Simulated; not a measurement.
# LDA, PBE, PBEsol and r²SCAN on TlBr

```
Tl Br
1.0
     3.97000    0.00000    0.00000
     0.00000    3.97000    0.00000
     0.00000    0.00000    3.97000
Tl Br
1 1
Direct
  0.00000 0.00000 0.00000
  0.50000 0.50000 0.50000
```

Atom numbers follow the list: Tl1, Br2.

The cell is COD entry 9008793, as deposited and not checked against the literature; nothing was relaxed. It is an old determination, and later ones may differ.

Spin–orbit coupling is left out, though it moves levels of the heavy atoms by tenths of an eV or more.

One fixed cell is solved with several functionals by all-electron LAPW, scalar-relativistically. A positive pressure means that the functional wants a larger cell.

Settings: a Γ-centred 8×8×8 k mesh, Fermi–Dirac smearing of 0.03 eV, basis error target 1 meV/atom, no spin polarisation.

| setting | P (GPa) | gap over the k mesh and a high-symmetry path (eV) | lowest level at Γ above −25 eV, from the valence-band top or, without a gap, the Fermi level (eV) |
| --- | --- | --- | --- |
| PBE | 1.43 | 1.84 | -13.79 |
| LDA | ? | 1.65 | -13.81 |
| PBEsol | ? | 1.71 | -13.81 |
| r²SCAN | 0.52 | 2.28 | -14.28 |

Q: Fill in "P (GPa)" for the row "LDA".

A: -2.59.

Q: Fill in "P (GPa)" for the row "PBEsol".

A: -1.02.

Run times: 4 timed runs behind this (inputs of 2 atoms) took 11 to 15 s of wall time each, on one thread of Arm Neoverse V2 (where recorded). Some hosts were shared, and the program was a development build.
